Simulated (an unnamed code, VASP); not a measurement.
**Two plane-wave programs on AgO**

Contents of INCAR:

```
SYSTEM = AgO
PREC = Accurate
ENCUT = 520
EDIFF = 1E-7
ISMEAR = -1
SIGMA = 0.05
LREAL = .False.
LASPH = .True.
NELM = 100
ALGO = Normal
ISIF = 2
LWAVE = .False.
LCHARG = .False.
GGA = PE
NBANDS = 16
```

Contents of KPOINTS:

```
Automatic mesh
0
Gamma
  10 10 10
  0 0 0
```

The input POSCAR:

```
AgO
1.0
    0.0000000000      2.4552276764      2.4552276764
    2.4552276764      0.0000000000      2.4552276764
    2.4552276764      2.4552276764      0.0000000000
Ag O
1 1
Direct
    0.0000000000      0.0000000000      0.0000000000
    0.7500000000      0.7500000000      0.7500000000
```

The input input.yaml:

```yaml
crystal:
  lattice:
    - [0.0, 2.4552276764, 2.4552276764]
    - [2.4552276764, 0.0, 2.4552276764]
    - [2.4552276764, 2.4552276764, 0.0]
  atoms:
    - { symbol: Ag, position: [0.0, 0.0, 0.0] }
    - { symbol: O, position: [0.75, 0.75, 0.75] }
hamiltonian:
  xc: pbe
  pseudopotentials: { kind: paw }
kpoints:
  mp_grid: { grid: [10, 10, 10] }
scf:
  occupations: { method: fermi_dirac, width: 0.05 }
output:
  forces: true
  stress: true
  eigenvalues: true
```

Change from the starting cell: volume scaled by 1.06.

Alike in both runs: task single point; functional PBE; k mesh 10 × 10 × 10; occupations fermi-dirac, width 0.05 eV; no spin polarisation.

|  | VASP | unnamed code |
| --- | --- | --- |
| version | VASP 6.6.1 | unnamed code |
| potentials or method | VASP PAW PBE potentials, release 64 (Ag, O) | unnamed-code PAW |
| plane-wave cutoff (eV) | 520 | 420 |
| valence electrons in the cell | 17 | 25 |

|  | VASP | unnamed code | unnamed code less VASP |
| --- | --- | --- | --- |
| gap on the k mesh at the Fermi level (eV) | none | none | - |
| pressure (GPa) | 9.0 | 9.1 | +0.10 |

A gap of «none» marks a metal or a gap that the smearing closes. The two sets of potentials don't hold the same shells in valence.

Caveats: an odd number of electrons without spin polarisation forces a metal; a magnetic or distorted state may lie lower; the pressure holds a Pulay correction of +0.5 GPa for the finite cutoff (unnamed code).

Time and hardware:

|  | VASP | unnamed code |
| --- | --- | --- |
| wall time | not given | 3.6 s |
| run on | 1 core | 1 thread |
| processor | Intel Xeon Platinum 8488C (Sapphire Rapids) | Intel Xeon at 2.3 GHz |
| launch command | `mpirun -np 1 vasp_std > vasp.out` | `dft run input.yaml --threads 1 --pin off --max-ram 3584MiB --backend cpu --events-out ev --progress --plain --runs-dir out` |

Each run was timed once on a host shared with other jobs, which can slow it. A time includes anything else that the run computed. The unnamed code was a development build.
